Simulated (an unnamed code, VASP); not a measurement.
AlAs: VASP beside the unnamed code

The input INCAR:

```
SYSTEM = AlAs
PREC = Accurate
ENCUT = 520
EDIFF = 1E-6
ISMEAR = 0
SIGMA = 0.05
LREAL = .FALSE.
LASPH = .TRUE.
NELM = 60
ALGO = Normal
ISIF = 2
LWAVE = .FALSE.
LCHARG = .FALSE.
GGA = PS
NBANDS = 11
```

The input KPOINTS:

```
regular mesh
0
G
  8 8 8
  0 0 0
```

POSCAR

```
AlAs
1.0
    0.0000000000      2.6888800000      2.9011600000
    2.6888800000      0.0000000000      2.9011600000
    2.6888800000      2.6888800000      0.0000000000
Al As
1 1
Direct
    0.0000000000      0.0000000000      0.0000000000
    0.7500000000      0.7500000000      0.7500000000
```

Input for the unnamed code:

```yaml
crystal:
  lattice:
    - [0.0, 2.68888, 2.90116]
    - [2.68888, 0.0, 2.90116]
    - [2.68888, 2.68888, 0.0]
  atoms:
    - { symbol: Al, position: [0.0, 0.0, 0.0] }
    - { symbol: As, position: [0.75, 0.75, 0.75] }
basis:
  ecutwfc: 420
kpoints:
  mp_grid: { grid: [8, 8, 8] }
hamiltonian:
  xc: pbesol
scf:
  occupations: { method: gaussian, width: 0.05 }
output:
  forces: true
  stress: true
  eigenvalues: true
```

Change from the starting cell: strain -0.050 along x and y, +0.025 along z, atoms carried along.

Alike in both runs: task single point; functional PBEsol; k mesh 8 × 8 × 8; occupations gaussian, width 0.05 eV; no spin polarisation.

|  | VASP | unnamed code |
| --- | --- | --- |
| version | VASP 6.6.1 | unnamed code |
| potentials or method | VASP PAW PBE potentials, release 64 (Al, As) | scalar-relativistic, plane waves, PAW |
| plane-wave cutoff (eV) | 520 | 420 |
| valence electrons in the cell | 8 | 18 |

The unnamed code gave:

```
gap on the k mesh at the Fermi level (eV)       : 0.92
least direct gap on the mesh (eV)               : 2.38
pressure (GPa)                                  : 7.2
largest component of the traceless stress (GPa) : 3.07
```

**Question.** Estimate VASP's values.

**Answer.** gap on the k mesh at the Fermi level (eV): 0.90; least direct gap on the mesh (eV): 2.40; pressure (GPa): 7.5; largest component of the traceless stress (GPa): 3.05.

With one functional, cell and mesh, what is left measures potentials, basis and numerics. The two sets of potentials don't hold the same shells in valence.

Caveats: the PAW data sets were made with another functional, which shifts forces and pressure a little (VASP). A k mesh can miss the band edges.
